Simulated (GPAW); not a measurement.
Crystal: SnSb (Stistaite).

```
Sb Sn
1.0
     4.35369    0.00000    0.00000
     2.22345    3.74311    0.00000
     2.22345    1.26539    3.52274
Sb Sn
1 1
Direct
  0.50000 0.50000 0.50000
  0.00000 0.00000 0.00000
```

```yaml
Program: GPAW 26.7.0
Task: relaxation of cell and atoms
Functional: PW91
Potentials_or_basis: PAW data sets generated in the run's folder for this functional
Cutoff: 600 eV
Basis: pw
k_mesh: 5 × 5 × 5
Occupations: fermi-dirac, width 0.05 eV
Spin: no spin polarisation
```

At the start: pressure 1.3 GPa; volume 28.70 Å³/atom.

**Question.** Where does the relaxation end?

**Answer.** Over 24 steps the energy falls by 3.3 meV/atom and the volume is 29.37 Å³/atom (+2.3 %); space group Fm-3m (No. 225, to 0.05 Å).

Step by step:
```tsv
step	energy change (eV)	largest force (eV/Å)	pressure (GPa)	volume (Å³)
1	0.0000	0.0000	1.29	57.41
2	-0.0016	0.0000	1.09	57.61
3	-0.0039	0.0000	0.73	57.98
4	-0.0057	0.0000	0.28	58.46
5	-0.0061	0.0000	-0.18	58.99
6	-0.0061	0.0000	-0.18	58.98
7	-0.0061	0.0000	-0.17	58.96
8	-0.0062	0.0000	-0.15	58.94
9	-0.0062	0.0000	-0.12	58.92
10	-0.0063	0.0000	-0.10	58.88
11	-0.0064	0.0000	-0.07	58.85
12	-0.0064	0.0000	-0.03	58.81
13	-0.0065	0.0000	0.00	58.77
14	-0.0065	0.0000	0.04	58.73
15	-0.0066	0.0000	0.06	58.70
16	-0.0066	0.0000	0.08	58.68
17	-0.0066	0.0000	0.08	58.68
18	-0.0066	0.0000	0.06	58.70
19	-0.0066	0.0000	0.06	58.71
20	-0.0066	0.0000	0.06	58.71
21	-0.0066	0.0000	0.05	58.72
22	-0.0066	0.0000	0.04	58.72
23	-0.0066	0.0000	0.04	58.73
24	-0.0066	0.0000	0.03	58.74
```

Final structure:
```
Sb Sn
1.0
     4.36167   -0.02884   -0.02028
     2.20273    3.76470   -0.02028
     2.20273    1.25359    3.54991
Sb Sn
1 1
Direct
  0.50000 0.50000 0.50000
  0.00000 0.00000 0.00000
```

Caveat: the real-space grid changes only in steps as the cell moves.

The PW91 cell relaxation behind this (2 atoms in its input) took 5.3 min of wall time on one thread of Arm Neoverse V1. The host was shared with other jobs, which can slow a run.
